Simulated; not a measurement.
A run of the program is set up as follows.

input.yaml

```yaml
crystal:
  lattice:
    - [-2.20491697, 2.20491697, 5.03500191]
    - [2.20491697, -2.20491697, 5.03500191]
    - [2.20491697, 2.20491697, -5.03500191]
  atoms:
    - { symbol: Eu, position: [0.00195683, 0.00195683, 0.0], spin: 7.0 }
    - { symbol: Rh, position: [0.3487667, 0.3487667, 0.0], spin: 0.6 }
    - { symbol: Ge, position: [0.58653914, 0.58653914, 0.0] }
    - { symbol: Ge, position: [0.74426867, 0.24426867, 0.5] }
    - { symbol: Ge, position: [0.24426867, 0.74426867, 0.5] }
hamiltonian:
  xc: lda
  pseudopotentials: { kind: paw }
magnetization:
  spin_polarized: true
kpoints:
  mp_grid: { grid: [9, 9, 9] }
  band_path:
    path:
      - [[0.0, 0.0, 0.0], [0.0, 0.0, 0.5], [-0.0958860007, 0.0958860007, 0.5], [-0.2979430003, 0.2979430003, 0.2979430003], [0.0, 0.0, 0.0], [0.5, 0.5, -0.5], [0.2979430003, 0.7020569997, -0.2979430003], [0.0, 0.5, 0.0], [0.25, 0.25, 0.25], [0.5, 0.5, -0.0958860007], [0.5, 0.5, -0.5]]
      - [[0.0, 0.0, 0.5], [0.25, 0.25, 0.25]]
    npoints: 14
scf:
  occupations: { method: fermi_dirac, width: 0.05 }
  n_extra_bands: 12
output:
  forces: true
  stress: true
  eigenvalues: true
  fatbands: true
```

Potentials or basis: built-in PAW.

Run with:

```console
$ dft run input.yaml --threads 2 --pin off --max-ram 5632MiB --backend cpu --events-out ev --progress --plain --runs-dir out
```

Predict the largest force.

0.205 eV/Å.

Estimate the absolute moment.

6.90 μB per cell.

Levels at the corners of the path, in eV from the Fermi level:
Spin up:
```csv
point,band 40,band 41,band 42,band 43,band 44,band 45
Γ,-0.27,-0.26,0.93,0.93,1.29,1.36
X,-0.30,-0.30,-0.27,2.51,3.24,3.83
Y,-0.29,-0.29,-0.26,2.31,2.99,3.51
S,-0.26,-0.22,0.36,1.24,1.83,2.92
Γ,-0.27,-0.26,0.93,0.93,1.29,1.36
Z,-0.21,-0.20,1.57,1.57,1.69,2.05
S1,-0.26,-0.22,0.36,1.24,1.83,2.92
N,-0.27,-0.21,0.39,0.89,1.83,2.12
P,-0.31,-0.30,-0.25,1.82,3.36,3.36
Y1,-0.29,-0.29,-0.26,2.31,2.99,3.51
Z,-0.21,-0.20,1.57,1.57,1.69,2.05
X,-0.30,-0.30,-0.27,2.51,3.24,3.83
P,-0.31,-0.30,-0.25,1.82,3.36,3.36
```
Spin down:
```csv
point,band 31,band 32,band 33,band 34,band 35,band 36,band 37,band 38,band 39,band 40
Γ,-2.39,-2.24,-1.16,-1.16,0.65,0.65,1.50,1.58,3.82,3.84
X,-2.75,-2.53,-2.03,-1.65,-1.31,2.60,3.15,3.59,3.99,4.03
Y,-2.75,-2.32,-1.66,-1.61,-0.96,2.46,2.98,3.39,3.61,4.02
S,-2.88,-1.81,-1.39,-1.06,0.21,1.21,1.92,3.06,3.10,3.39
Γ,-2.39,-2.24,-1.16,-1.16,0.65,0.65,1.50,1.58,3.82,3.84
Z,-2.16,-2.16,-1.79,-0.11,1.91,1.91,2.14,2.27,3.16,3.36
S1,-2.88,-1.81,-1.39,-1.06,0.21,1.21,1.92,3.06,3.10,3.39
N,-2.74,-2.18,-1.49,-0.77,0.07,0.73,1.93,2.22,2.63,3.93
P,-2.78,-2.43,-1.80,-1.80,-1.33,1.91,3.27,3.27,4.04,4.04
Y1,-2.75,-2.32,-1.66,-1.61,-0.96,2.46,2.98,3.39,3.61,4.02
Z,-2.16,-2.16,-1.79,-0.11,1.91,1.91,2.14,2.27,3.16,3.36
X,-2.75,-2.53,-2.03,-1.65,-1.31,2.60,3.15,3.59,3.99,4.03
P,-2.78,-2.43,-1.80,-1.80,-1.33,1.91,3.27,3.27,4.04,4.04
```

Caveat: spin-orbit coupling is left out, which moves the levels of the heavy elements; without U or exact exchange the f levels are misplaced, which can close gaps and shift moments and volumes; the PAW data sets come from PBE, with cores solved anew for the run's functional, which leaves a small shift of forces and pressure. The state reached can hang on the start; a lower one may exist.

Timing: the LDA band structure behind this (5 atoms in its input) took 95 s of wall time on 2 threads of Intel Xeon Platinum 8488C (Sapphire Rapids), with a peak memory of 0.94 GiB. The host was shared, and the program was a development build.
